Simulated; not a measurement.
# MnH2O2 (Pyrochroite) (P-3m1): reference runs

Reference runs on MnH2O2 (Pyrochroite): the cell as given and a disturbed copy.

All numbers are computed with an electronic-structure code; they aren't measurements. Logs are shortened: lines on timing, memory, paths and dates and some standing lists are left out, and cuts for length are marked.

## Step 1: The crystal as given

It takes space group P-3m1 (No. 164, trigonal). Conventional cell: a = 3.250 Å, b = 3.250 Å, c = 4.480 Å, α = 90.00°, β = 90.00°, γ = 120.00°. Mn (site symmetry -3m) has 6 O at 2.13 Å as nearest neighbours. O (site symmetry 3m) is surrounded by 1 H at 0.99 Å. H (site symmetry 3m) has 1 O at 0.99 Å as nearest neighbours.

## Step 2: Single point, PBE, collinear spin, ferromagnetic start

input.yaml reads:

```yaml
crystal:
  lattice:
    - [3.25, 0.0, 0.0]
    - [-1.625, 2.8145825623, 0.0]
    - [0.0, 0.0, 4.48]
  atoms:
    - { symbol: Mn, position: [0.0, 0.0, 0.0], spin: 4.0 }
    - { symbol: O, position: [0.6666666667, 0.3333333333, 0.774] }
    - { symbol: O, position: [0.3333333333, 0.6666666667, 0.226] }
    - { symbol: H, position: [0.6666666667, 0.3333333333, 0.554] }
    - { symbol: H, position: [0.3333333333, 0.6666666667, 0.446] }
hamiltonian:
  xc: pbe
  pseudopotentials: { kind: paw }
magnetization:
  spin_polarized: true
kpoints:
  mp_grid: { grid: [9, 9, 6] }
scf:
  occupations: { method: fermi_dirac, width: 0.05 }
output:
  forces: true
  stress: true
  eigenvalues: true
```

Potentials or basis: built-in PAW.

Command:

```sh
$ dft run input.yaml --threads 2 --pin off --max-ram 5120MiB --backend cpu --events-out ev --progress --plain --runs-dir out
```

The log of the run:

```text
Warning: RAYON_NUM_THREADS=2 ignored (pool sized by the plan → 2); use --threads N
Engine: dft, x86_64-unknown-linux-gnu
Pseudopotentials: kind: paw
Pseudopotential: Mn, paw, valence charge 15, recommended cutoff 420 eV (normal), Mn.paw
Pseudopotential: O, paw, valence charge 6, recommended cutoff 420 eV (normal), O.paw
Pseudopotential: H, paw, valence charge 1, recommended cutoff 420 eV (normal), H.paw
Functional definition: PBE
  parameter kappa = 0.804
  parameter beta = 0.06672455060314922
  exchange = pbe_x(kappa = kappa, mu = beta*pi^2/3)
  correlation = pbe_c(beta = beta)
Crystal: 5 atoms, lattice volume = 40.980 Å³
Basis set: ecut = 420 eV, 795 PW (Γ), exchange–correlation on 48×48×60 points (8 copies of the dense FFT grid, shifted against one another)
Bands: 22, of which v1, the nominal top of the filled ones, is band 15 counted from 1 (14 counted from 0)
Symmetry: 12 space group operations
Space group: P-3m1 (ITA 164), of the structure as read, at distance tolerance 3.4e-5 Å
Magnetic group: BNS 164.85 (UNI 1315), of the structure as read, at distance tolerance 3.4e-5 Å
k-points: 62 of 486
Non-local potential: Mn, projectors of the file, l = 0: 3, l = 1: 2, l = 2: 3, l = 3: 1
Non-local potential: O, projectors of the file, l = 0: 2, l = 1: 2, l = 2: 1
Non-local potential: H, projectors of the file, l = 0: 2, l = 1: 1
PAW form: soft (Blöchl's): semilocal exchange-correlation on the pseudo side does not see the compensation charge
PAW one-centre angular grid: Mn, 590 points (default); XC on 64 Gauss nodes
PAW one-centre angular grid: O, 110 points (default); XC on 64 Gauss nodes
PAW one-centre angular grid: H, 110 points (default); XC on 64 Gauss nodes
Initial density: superposition of atomic densities (chi_scale 0.1, normalization cell, long waves kept (reshape's long-wave potential 0.10 eV rms))
Starting moments: Σ|m| = 4 μB on 1 of 5 sites
Initial wavefunctions: pseudopotential atomic-orbital guess
Functional: x = pbe(κ = 0.804, μ = 0.2195149727645171), c = pbe(β = 0.06672455060314922)
SCF iter   1: F=—  HF=-5069.506428 eV  |F-HF|=—  |Δ(HF+E_count)|=         —  Δρ=1.59e-1 (↑1.59e-1 ↓5.26e-2)  dr2=1.74e1  dr2_m=1.50e0  M=4.866 μB ∫|m|=4.866 μB  β_m=0.30  ethr=3.10e-3  ⟨swp⟩=5.3  Hψ=10911  notcnv=0
Mixer restart at iter 1: flushing history
preconditioner: auto → none  [metal: Δε(μ)=0.010 eV  Ē_g=13.836 eV  σ=0.050 eV  W_gap=0.05  n_scr=8 (ndim 8)  ℏωp=26.6 eV  f_vac=0.000  D(μ)=1.88/eV (n_scr^D=22)  sad-step TF]
SCF iter   2: F=—  HF=-5067.615510 eV  |F-HF|=—  |Δ(HF+E_count)|=    1.89e0  Δρ=9.52e-2 (↑9.52e-2 ↓2.68e-2)  dr2=6.58e0  dr2_m=8.13e-1  M=5.000 μB ∫|m|=5.000 μB  β_m=0.47  ethr=3.10e-3  ⟨swp⟩=2.8  Hψ=6469  notcnv=0  defer=193
SCF iter   3: F=—  HF=-5065.940501 eV  |F-HF|=—  |Δ(HF+E_count)|=    1.68e0  Δρ=2.38e-2 (↑2.38e-2 ↓2.32e-2)  dr2=6.10e-1  dr2_m=9.50e-3  M=5.000 μB ∫|m|=5.000 μB  β_m=0.48  ethr=3.10e-3  ⟨swp⟩=3.2  Hψ=6732  notcnv=0  defer=188
SCF iter   4: F=—  HF=-5065.794744 eV  |F-HF|=—  |Δ(HF+E_count)|=   1.46e-1  Δρ=9.97e-3 (↑9.81e-3 ↓9.97e-3)  dr2=9.34e-2  dr2_m=2.53e-3  M=5.000 μB ∫|m|=5.000 μB  β_m=0.49  ethr=2.10e-3  ⟨swp⟩=2.7  Hψ=5285  notcnv=0  defer=202
SCF iter   5: F=—  HF=-5065.780312 eV  |F-HF|=—  |Δ(HF+E_count)|=         —  Δρ=5.82e-3 (↑5.82e-3 ↓5.16e-3)  dr2=1.76e-2  dr2_m=1.03e-3  M=5.000 μB ∫|m|=5.000 μB  β_m=0.49  ethr=3.22e-4  ⟨swp⟩=2.5  Hψ=4770  notcnv=0  defer=202
Mixer restart at iter 5: flushing history
SCF iter   6: F=—  HF=-5065.792786 eV  |F-HF|=—  |Δ(HF+E_count)|=   1.25e-2  Δρ=2.18e-3 (↑2.18e-3 ↓2.08e-3)  dr2=2.48e-3  dr2_m=9.58e-4  M=5.000 μB ∫|m|=5.000 μB  β_m=0.54  ethr=6.06e-5  ⟨swp⟩=2.2  Hψ=5209  notcnv=0  defer=202
SCF iter   7: F=—  HF=-5065.799138 eV  |F-HF|=—  |Δ(HF+E_count)|=   6.35e-3  Δρ=1.88e-3 (↑1.21e-3 ↓1.88e-3)  dr2=1.94e-3  dr2_m=2.07e-4  M=5.000 μB ∫|m|=5.000 μB  β_m=0.69  ethr=8.55e-6  ⟨swp⟩=2.0  Hψ=4975  notcnv=0  defer=202
SCF iter   8: F=—  HF=-5065.802386 eV  |F-HF|=—  |Δ(HF+E_count)|=   3.25e-3  Δρ=6.68e-4 (↑6.68e-4 ↓3.72e-4)  dr2=3.14e-4  dr2_m=3.17e-5  M=5.000 μB ∫|m|=5.000 μB  β_m=0.64  ethr=6.70e-6  ⟨swp⟩=2.2  Hψ=5013  notcnv=0  defer=202
SCF iter   9: F=—  HF=-5065.802311 eV  |F-HF|=—  |Δ(HF+E_count)|=   7.49e-5  Δρ=1.96e-4 (↑1.96e-4 ↓1.32e-4)  dr2=1.52e-5  dr2_m=6.75e-6  M=5.000 μB ∫|m|=5.000 μB  β_m=0.63  ethr=1.08e-6  ⟨swp⟩=2.0  Hψ=3901  notcnv=0  defer=202
SCF iter  10: F=—  HF=-5065.802274 eV  |F-HF|=—  |Δ(HF+E_count)|=   3.65e-5  Δρ=8.40e-5 (↑8.40e-5 ↓1.35e-5)  dr2=1.73e-6  dr2_m=7.69e-7  M=5.000 μB ∫|m|=5.000 μB  β_m=0.67  ethr=5.23e-8  ⟨swp⟩=2.2  Hψ=4101  notcnv=0  defer=202
SCF iter  11: F=—  HF=-5065.802274 eV  |F-HF|=—  |Δ(HF+E_count)|=   4.07e-8  Δρ=2.01e-5 (↑1.78e-5 ↓2.01e-5)  dr2=2.01e-7  dr2_m=1.02e-7  M=5.000 μB ∫|m|=5.000 μB  β_m=0.71  ethr=5.97e-9  ⟨swp⟩=2.0  Hψ=3891  notcnv=0  defer=202
SCF iter  12: F=-5065.802274 eV  HF=-5065.802274 eV  |F-HF|=1.47e-9  |Δ(HF+E_count)|=   3.63e-8  Δρ=3.05e-6 (↑2.64e-6 ↓3.05e-6)  dr2=3.30e-9  dr2_m=2.19e-9  M=5.000 μB ∫|m|=5.000 μB  ethr=3.45e-10  ⟨swp⟩=8.0  Hψ=13365  notcnv=0
SCF 1 converged in 12 iterations: F = -5065.802274 eV  dr2 = 3.30e-9
SCF converged after 12 iterations
Magnetization: 5.0000 μB (17.0000 up, 12.0000 down)
Absolute magnetization: 5.0000 μB (∫|ρ↑−ρ↓|, with the PAW one-centre terms)
Spin contamination: 0.0041 ħ² per cell (⟨S²⟩ above its minimum at these occupations)
Per-site moments (μB) at R_I (Å): [(4.112555370902748, 0.8795007952123307), (0.052472597467012785, 0.4065599999999999), (0.05247259746701284, 0.40656000000000014), (0.00569708644672819, 0.4065599999999999), (0.0056970864467281845, 0.40656000000000014)]
Free energy (F): -5065.802274 eV
Harris-Foulkes:  -5065.802274 eV  (|F-HF|=1.47e-9)
Internal energy: -5065.802102 eV  (E = F + TS)
E sigma→0 (E₀):  -5065.802188 eV
Entropy (-TS):   -0.000173 eV (-0.035 meV/atom)
Fermi energy:    9.255414 eV
--- Per-component energies (eV) ---
  E_band       = -353.956875
  E_kinetic    = 680.149692
  E_local      = -3331.527194  (includes V_loc(G=0)·N_el)
  E_nonlocal   = 355.718225
  E_hartree    = 1339.964044
  E_xc         = -276.367631
  E_vxc        = -353.192168  (∫ρ·V_xc dr)
  E_paw        = -1626.655333  (= ΣΔE_a)
  E_vpaw       = -385.038641  (= ΣTr[D̂ρ^β])
  E_aug_tail   = 0.002589  (compensation charges beyond the density's cutoff)
  E_ewald      = -2207.086494
  E_smearing   = -0.000173  (= −TS)
  E_closure    = 0.000000  (closes the sum)
  Σ components = -5065.802274   (vs F -5065.802274, Δ=0.00e0)
--- Forces (eV/Å), atoms counted from 1 ---
  atom   1  Mn     0.00000000     0.00000000     0.00000000
  atom   2  O     -0.00000000    -0.00000000    -1.32341117
  atom   3  O      0.00000000    -0.00000000     1.32341117
  atom   4  H      0.00000000     0.00000000     0.48385883
  atom   5  H      0.00000000    -0.00000000    -0.48385883
  max |Σ_I F_I| component: 2.35e-18 eV/Å
--- Stress (GPa, compression-positive) ---
       12.898749      -0.000000       0.000000
       -0.000000      12.898749       0.000000
        0.000000       0.000000       6.996919
  P = ⅓ Tr σ = 10.9315 GPa (109.315 kbar)
--- Band table (eV; the first three rows and the last of 124) ---
  k-point 0 ↑: bands = ["-72.3512", "-41.1788", "-41.0929", "-41.0929", "-13.0137", "-11.5925", "-1.6688", "2.0921", "2.7289", "2.7289", "5.0293", "5.0293", "6.4917", "6.4917", "6.6330", "8.8746", "8.8746", "9.3322", "12.9257", "18.1236", "21.4976", "21.4976"]
  k-point 1 ↑: bands = ["-72.3512", "-41.1788", "-41.0929", "-41.0929", "-12.9326", "-11.7036", "-1.4721", "1.7700", "2.7545", "2.7545", "4.9751", "4.9751", "6.4856", "6.4856", "6.6144", "8.9188", "8.9188", "9.7411", "13.1334", "17.6989", "20.9525", "21.4756"]
  k-point 2 ↑: bands = ["-72.3512", "-41.1789", "-41.0929", "-41.0929", "-12.7048", "-11.9900", "-0.9485", "1.0277", "2.8082", "2.8082", "4.8654", "4.8654", "6.4724", "6.4724", "6.5782", "9.0055", "9.0055", "10.6868", "13.4119", "17.1509", "19.4333", "21.4726"]
  k-point 61 ↓: bands = ["-67.3974", "-36.3391", "-36.2670", "-36.2670", "-11.8016", "-11.8016", "0.0766", "0.0766", "3.2651", "3.7667", "3.7865", "3.7865", "10.9408", "11.1479", "11.1479", "12.3894", "12.3894", "15.2569", "15.2569", "15.7144", "19.1577", "19.7414"]
```

Run time: 7.1 s. Hardware: 2 threads of Intel Xeon at 2.70GHz, shared host; peak memory 0.42 GiB.

What came out:

```
Free energy            : -5065.8023 eV
Pressure               : 10.9 GPa
Largest force          : 1.323 eV/Å
Band gap on the k mesh : 0.28 eV, indirect (least direct gap 0.46 eV)
Net moment             : 5.00 μB per cell
Absolute moment        : 5.00 μB per cell
Site moments           : Mn +4.11; O +0.05; H +0.01 μB
```

Forces in eV/Å, atoms in the order of the input:
```
Mn   0.000  0.000  0.000
O    0.000  0.000 -1.323
O    0.000  0.000  1.323
H    0.000  0.000  0.484
H    0.000  0.000 -0.484
```

Stress tensor (GPa, compression positive):
```
12.90  0.00  0.00
 0.00 12.90  0.00
 0.00  0.00  7.00
```

Caveat: odd divisions of the mesh miss points on the zone boundary, where band edges often lie, so the gap on the mesh can be too wide; the pressure holds a Pulay correction of +0.8 GPa for the finite cutoff; a cell with one magnetic atom can't hold antiferromagnetic order, which such compounds often take; forces of over 1 eV/Å show positions far from the minimum, so gaps and moduli don't describe the material at rest. A k mesh can miss the band edges.

## Step 3: Single point, PBE, collinear spin, ferromagnetic start (atoms moved at random, drawn with an rms of 0.05 Å)

input.yaml reads:

```yaml
crystal:
  lattice:
    - [3.25, 0.0, 0.0]
    - [-1.625, 2.8145825623, 0.0]
    - [0.0, 0.0, 4.48]
  atoms:
    - { symbol: Mn, position: [-0.002942, -0.010724, -0.0019], spin: 4.0 }
    - { symbol: O, position: [0.671882, 0.343717, 0.784615] }
    - { symbol: O, position: [0.346973, 0.682996, 0.2071] }
    - { symbol: H, position: [0.656354, 0.335191, 0.548897] }
    - { symbol: H, position: [0.333043, 0.66678, 0.445882] }
hamiltonian:
  xc: pbe
  pseudopotentials: { kind: paw }
magnetization:
  spin_polarized: true
kpoints:
  mp_grid: { grid: [9, 9, 6] }
scf:
  occupations: { method: fermi_dirac, width: 0.05 }
output:
  forces: true
  stress: true
  eigenvalues: true
```

Potentials or basis: built-in PAW.

Command:

```sh
$ dft run input.yaml --threads 2 --pin off --max-ram 5120MiB --backend cpu --events-out ev --progress --plain --runs-dir out
```

The log of the run:

```text
Warning: RAYON_NUM_THREADS=2 ignored (pool sized by the plan → 2); use --threads N
Engine: dft, x86_64-unknown-linux-gnu
Pseudopotentials: kind: paw
Pseudopotential: Mn, paw, valence charge 15, recommended cutoff 420 eV (normal), Mn.paw
Pseudopotential: O, paw, valence charge 6, recommended cutoff 420 eV (normal), O.paw
Pseudopotential: H, paw, valence charge 1, recommended cutoff 420 eV (normal), H.paw
Functional definition: PBE
  parameter kappa = 0.804
  parameter beta = 0.06672455060314922
  exchange = pbe_x(kappa = kappa, mu = beta*pi^2/3)
  correlation = pbe_c(beta = beta)
Crystal: 5 atoms, lattice volume = 40.980 Å³
Basis set: ecut = 420 eV, 795 PW (Γ), exchange–correlation on 48×48×60 points (8 copies of the dense FFT grid, shifted against one another)
Bands: 22, of which v1, the nominal top of the filled ones, is band 15 counted from 1 (14 counted from 0)
Symmetry: 1 space group operations
Space group: P1 (ITA 1), of the structure as read, at distance tolerance 3.4e-5 Å
Magnetic group: BNS 1.1 (UNI 1), of the structure as read, at distance tolerance 3.4e-5 Å
k-points: 244 of 486 (time reversal used)
Non-local potential: Mn, projectors of the file, l = 0: 3, l = 1: 2, l = 2: 3, l = 3: 1
Non-local potential: O, projectors of the file, l = 0: 2, l = 1: 2, l = 2: 1
Non-local potential: H, projectors of the file, l = 0: 2, l = 1: 1
PAW form: soft (Blöchl's): semilocal exchange-correlation on the pseudo side does not see the compensation charge
PAW one-centre angular grid: Mn, 590 points (default); XC on 64 Gauss nodes
[... 31 lines left out ...]
E sigma→0 (E₀):  -5065.342146 eV
Entropy (-TS):   -0.001385 eV (-0.277 meV/atom)
Fermi energy:    9.438466 eV
--- Per-component energies (eV) ---
  E_band       = -350.408605
  E_kinetic    = 677.518663
  E_local      = -3388.041951  (includes V_loc(G=0)·N_el)
  E_nonlocal   = 354.583391
  E_hartree    = 1370.863521
  E_xc         = -276.123270
  E_vxc        = -352.927590  (∫ρ·V_xc dr)
  E_paw        = -1625.428008  (= ΣΔE_a)
  E_vpaw       = -383.274575  (= ΣTr[D̂ρ^β])
  E_aug_tail   = 0.002724  (compensation charges beyond the density's cutoff)
  E_ewald      = -2178.716524
  E_smearing   = -0.001385  (= −TS)
  E_closure    = 0.000000  (closes the sum)
  Σ components = -5065.342839   (vs F -5065.342839, Δ=0.00e0)
--- Forces (eV/Å), atoms counted from 1 ---
  atom   1  Mn     0.01982685     0.56811759    -0.08828046
  atom   2  O     -0.07412658    -0.32382592    -4.19373283
  atom   3  O     -0.11768941    -0.42683899     4.57300694
  atom   4  H      0.13742627     0.04582785     2.67302235
  atom   5  H      0.03456306     0.13672478    -2.96405034
  max |Σ_I F_I| component: 3.43e-5 eV/Å
--- Stress (GPa, compression-positive) ---
       17.374169       0.094893      -0.611839
        0.094893      16.975538       0.291862
       -0.611839       0.291863      -9.164296
  P = ⅓ Tr σ = 8.3951 GPa (83.951 kbar)
--- Band table (eV; the first three rows and the last of 488) ---
  k-point 0 ↑: bands = ["-72.2568", "-41.0982", "-40.9959", "-40.9919", "-12.7245", "-11.2076", "-1.5539", "2.2880", "2.5289", "2.8317", "4.9945", "5.0405", "6.6042", "6.6205", "6.8358", "8.9703", "9.1866", "9.2617", "12.6453", "17.6234", "21.4161", "21.4937"]
  k-point 1 ↑: bands = ["-72.2568", "-41.0983", "-40.9959", "-40.9919", "-12.6402", "-11.3267", "-1.3334", "2.0465", "2.5474", "2.7007", "4.9560", "4.9971", "6.5969", "6.6127", "6.8122", "9.2247", "9.2894", "9.4502", "12.9121", "17.1841", "20.2142", "21.4524"]
  k-point 2 ↑: bands = ["-72.2568", "-41.0984", "-40.9959", "-40.9919", "-12.4046", "-11.6304", "-0.7318", "1.2433", "2.5846", "2.6585", "4.8784", "4.9095", "6.5818", "6.5973", "6.7685", "9.3023", "9.3657", "10.4759", "13.4225", "16.4341", "18.6745", "21.4416"]
  k-point 243 ↓: bands = ["-67.3441", "-36.2993", "-36.2212", "-36.1916", "-11.7431", "-11.2574", "-0.0255", "1.1621", "2.6972", "3.6541", "3.8400", "4.6273", "10.4296", "10.9001", "11.3059", "11.6727", "12.5608", "13.5635", "15.1443", "16.7815", "19.0613", "21.2509"]
```

It took 35 s on 2 threads of Intel Xeon at 2.70GHz, shared host; peak memory 0.7 GiB.

Results:

- Free energy: -5065.3428 eV
- Pressure: 8.4 GPa
- Largest force: 4.594 eV/Å
- Band gap on the k mesh: none (metal or under the smearing width)
- Net moment: 5.00 μB per cell
- Absolute moment: 5.00 μB per cell
- Site moments: Mn +4.00; O +0.06; H +0.01 μB

Forces on the atoms (eV/Å):
```
Mn   0.020  0.568 -0.088
O   -0.074 -0.324 -4.194
O   -0.118 -0.427  4.573
H    0.137  0.046  2.673
H    0.035  0.137 -2.964
```

Stress tensor (GPa, compression positive):
```
17.37  0.09 -0.61
 0.09 16.98  0.29
-0.61  0.29 -9.16
```

Caveat: the pressure holds a Pulay correction of +0.7 GPa for the finite cutoff; a cell with one magnetic atom can't hold antiferromagnetic order, which such compounds often take; semilocal functionals often make such compounds metallic where correlation or magnetic order opens a gap, which also shifts bond lengths.
